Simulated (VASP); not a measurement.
Crystal: ScPt.

```
Sc Pt
1.0
     3.27000    0.00000    0.00000
     0.00000    3.27000    0.00000
     0.00000    0.00000    3.27000
Sc Pt
1 1
Direct
  0.50000 0.50000 0.50000
  0.00000 0.00000 0.00000
```

Base run:

| Quantity | Value |
| --- | --- |
| Program | VASP 6.6.1 |
| Functional | r2SCAN |
| Potentials or basis | VASP PAW PBE potentials, release 64 (Sc_sv, Pt) |
| Cutoff | 520 eV |
| k mesh | 6 × 6 × 6 |
| Occupations | gaussian, width 0.1 eV |
| Spin | no spin polarisation |

Its results: band gap on the k mesh none (metal or under the smearing width); pressure 2.0 GPa.

Problem. The run is repeated on the same cell with these changes: k mesh from 6 × 6 × 6 to 14 × 14 × 14. What comes out?

Solution. Band gap on the k mesh none (metal or under the smearing width); pressure 2.7 GPa.

Caveats: the PAW data sets were made with another functional, which shifts forces and pressure a little.

Of two timed runs behind this (r2SCAN single point; inputs of 2 atoms), the shorter needed 20 s of wall time and the longer 79 s, on one MPI rank of Intel Xeon Platinum 8488C (Sapphire Rapids). Launch command: `mpirun -np 1 vasp_std > vasp.out`. The hosts were shared, so the times are rough.
